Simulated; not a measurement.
Input and command of a plane-wave DFT calculation:

```yaml
crystal:
  lattice:
    - [0.0, 2.7062875, 3.04]
    - [2.55115, 0.0, 3.04]
    - [2.55115, 2.7062875, 0.0]
  atoms:
    - { symbol: Tl, position: [0.0, 0.0, 0.0] }
    - { symbol: F, position: [0.5, 0.5, 0.5] }
basis:
  ecutwfc: 500
kpoints:
  mp_grid: { grid: [8, 8, 8] }
hamiltonian:
  xc: r2scan
scf:
  occupations: { method: gaussian, width: 0.05 }
output:
  forces: true
  stress: true
  eigenvalues: true
```

```bash
dft run input.yaml --threads 1 --pin off --max-ram 2560MiB --backend cpu --events-out ev --progress --plain --runs-dir out
```

Processor: Arm Neoverse V1, 1 thread, on a host shared with other jobs.

Question: Estimate time, memory and problem size.

Answer: About 7.7 s on 1 thread of Arm Neoverse V1 (shared host), peak memory 0.45 GiB. It solves 14 bands at 95 k points (the mesh reduced by symmetry) with about 1059 plane waves, in 7 SCF iterations.
